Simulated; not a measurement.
# ScB2: properties at the relaxed cell

An exercise on one series of results from a longer session: the logs are not shown, and one member is left open.

Program: an electronic-structure code. Level of theory: DFT r2SCAN, scalar-relativistic, plane waves, PAW. These are calculated values, not measurements.

1 further run of the same task is left out (set aside as unsound or not needed).

### The structure to begin with

It takes space group P6/mmm (No. 191, hexagonal). Conventional cell: a = 3.143 Å, b = 3.143 Å, c = 3.525 Å, α = 90.00°, β = 90.00°, γ = 120.00°. Sc (site symmetry 6/mmm) has 12 B at 2.53 Å in its first shell of neighbours. B (site symmetry -6m2) has 3 B at 1.81 Å and 6 Sc at 2.53 Å in its first shell of neighbours.

Structure file:

```
Sc B
1.0
     3.14278    0.00000    0.00000
    -1.57139    2.72173    0.00000
     0.00000    0.00000    3.52455
Sc B
1 2
Cartesian
  0.0000 0.0000 0.0000
  0.0000 1.8145 1.7623
  1.5714 0.9072 1.7623
```

This cell was relaxed beforehand with the same method: volume 10.05 Å³/atom, gap on the mesh none (metal).

Set-up of the first run:

The input, input.yaml:

```yaml
crystal:
  lattice:
    - [3.1427829877, 0.0, 0.0]
    - [-1.5713914939, 2.7217299059, 0.0]
    - [0.0, 0.0, 3.5245542252]
  atoms:
    - { symbol: Sc, position: [0.0, 0.0, 0.0] }
    - { symbol: B, position: [0.3333333333, 0.6666666667, 0.5] }
    - { symbol: B, position: [0.6666666667, 0.3333333333, 0.5] }
basis:
  ecutwfc: 500
kpoints:
  mp_grid: { grid: [18, 18, 12] }
  band_path:
    path:
      - [[0.0, 0.0, 0.0], [0.5, 0.0, 0.0], [0.33333333, 0.33333333, 0.0], [0.0, 0.0, 0.0], [0.0, 0.0, 0.5], [0.5, 0.0, 0.5], [0.33333333, 0.33333333, 0.5], [0.0, 0.0, 0.5]]
      - [[0.5, 0.0, 0.5], [0.5, 0.0, 0.0]]
      - [[0.33333333, 0.33333333, 0.5], [0.33333333, 0.33333333, 0.0]]
    npoints: 14
hamiltonian:
  xc: r2scan
scf:
  occupations: { method: gaussian, width: 0.1 }
  n_extra_bands: 7
output:
  forces: true
  stress: true
  eigenvalues: true
  populations: true
  dos: { projected: true, de: 0.02, nscf_kmesh: { grid: [27, 27, 18] } }
  bader: true
```

The run is started by

```bash
$ dft run input.yaml --threads 1 --pin off --max-ram 2560MiB --backend cpu --events-out ev --progress --plain --runs-dir out
```

Steps of the session up to this table: Electronic structure at the relaxed geometry; The cell as listed, for comparison; Point at V/V0 = 0.97; Point at V/V0 = 1.03; The cell scaled to 0.94 of its volume; Volume × 1.06; Volume × 0.91; Point at V/V0 = 1.10; The cell scaled to 0.88 of its volume.

One table of the session follows, with a row left open; its other results are not shown here.

It belongs to the step «Fit of the equation of state». 

```
volume (Å³/atom)  energy above the lowest point (meV/atom)  pressure (GPa)
           8.844                                     107.9           31.75
           9.145                                      57.6           22.00
           9.446                                      24.3           13.58
           9.748                                         ?               ?
          10.049                                       0.0            0.02
          10.351                                       5.2           -5.43
          10.652                                      20.0          -10.16
          11.054                                      52.4          -15.49
```

**Question.** Estimate the row for volume (Å³/atom) = 9.748.

Worked estimate for «energy above the lowest point (meV/atom)». A straight line through the neighbours (9.446, 24.3) and (10.049, 0.0) gives 24.3 + (0.0 − 24.3) × (9.748 − 9.446) / (10.049 − 9.446) = 12.1; a parabola fitted to 4 rows on both sides gives 5.7.

**Answer.** energy above the lowest point (meV/atom): 5.8; pressure (GPa): 6.31. In «energy above the lowest point (meV/atom)» the line misses by +6.3 and the parabola by -0.1.

Wall-clock times with 3 atoms in the input, where recorded: r2SCAN single point (2 runs), 16 to 57 s each; r2SCAN cell relaxation, 47 s; r2SCAN fixed-volume relaxation (7 runs), 49 to 67 s each. They ran on one thread of Arm Neoverse V1. This isn't a like-for-like benchmark. The hosts were shared with other jobs. The program was a development build.
